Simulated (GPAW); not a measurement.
Set up this calculation in GPAW 26.7.0, as an ASE script.

| Property | Result |
| --- | --- |
| Task | band structure |
| Functional | LDA |
| Potentials or basis | the program's PAW data sets (release 1.2.1) made for this functional |
| Cutoff | 600 eV |
| Basis | pw |
| k mesh | 6 × 6 × 3 |
| Occupations | fermi-dirac, width 0.05 eV |
| Spin | no spin polarisation |
| Maxiter | 150 |
| Band path | GMKGALHA,LM,KH |
| Band points | 60 |

Crystal: CuI.

```xyz
4
Lattice="4.3100 0.0000 0.0000 -2.1550 3.7326 0.0000 0.0000 0.0000 7.0900" Properties=species:S:1:pos:R:3 pbc="T T T"
I     2.1550    1.2442    6.2747
I     0.0000    2.4884    2.7296
Cu    2.1550    1.2442    3.5450
Cu    0.0000    2.4884    0.0000
```

Measurements of this composition are mostly on another form, of space group No. 216.

The input as run:

run.py

```python
from ase import Atoms
from ase.dft.bandgap import bandgap
from ase.io import write
from ase.units import GPa
from gpaw import GPAW, PW

atoms = Atoms(['I', 'I', 'Cu', 'Cu'],
              cell=[[4.31, 0.0, 0.0],
                    [-2.155, 3.7325694903, 0.0],
                    [0.0, 0.0, 7.09]],
              scaled_positions=[[0.6666666667, 0.3333333333, 0.885],
                                [0.3333333333, 0.6666666667, 0.385],
                                [0.6666666667, 0.3333333333, 0.5],
                                [0.3333333333, 0.6666666667, 0.0]],
              pbc=True)

calc = GPAW(mode=PW(600),
            xc='LDA',
            kpts={'size': (6, 6, 3), 'gamma': True},
            occupations={'name': 'fermi-dirac', 'width': 0.05},
            nbands=34,
            convergence={'density': 1e-05, 'energy': 1e-05},
            maxiter=150,
            txt='gpaw.txt')
atoms.calc = calc
energy = atoms.get_potential_energy()
forces = atoms.get_forces()
stress = atoms.get_stress()
calc.write('gs.gpw')
write('result.traj', atoms)
print(f'Energy: {energy:.6f} eV')
print('Forces (eV/A):')
print(forces.round(4))
print('Stress (GPa):', (stress / GPa).round(3))
print('Fermi level:', round(calc.get_fermi_level(), 4), 'eV')
print(f'Gap: {bandgap(calc)[0]:.4f} eV, direct: {bandgap(calc, direct=True)[0]:.4f} eV')

path = atoms.cell.bandpath('GMKGALHA,LM,KH', npoints=60, eps=1e-4)
bs_calc = calc.fixed_density(kpts=path, symmetry='off', nbands=55,
                             convergence={'bands': 'CBM+6.0', 'eigenstates': 1e-6}, txt='bands.txt')
bs = bs_calc.band_structure()
bs.write('bs.json')
print(f'Gap on the path: {bandgap(bs_calc)[0]:.4f} eV')
```

Potentials or basis: the program's PAW data sets (release 1.2.1) made for this functional, pw.

Run with:

```console
$ OMP_NUM_THREADS=1 python run.py
```

Results of the run:

```json
{
 "Pressure": "-4.5 GPa",
 "Largest force": "0.126 eV/Å",
 "Band gap on the k mesh": "0.94 eV, direct",
 "Band gap along the path": "0.94 eV, direct"
}
```

Caveat: with these Cu and Au data sets, volumes or pressures lay over 1.5 % or 2 GPa off other programs in two to four cells of ten; spin-orbit coupling is left out, which moves the levels of the heavy elements.

It took 90 s on 1 thread of AMD EPYC 7R43 64-Core Processor (Zen 3) (shared host), peak memory 0.5 GiB.
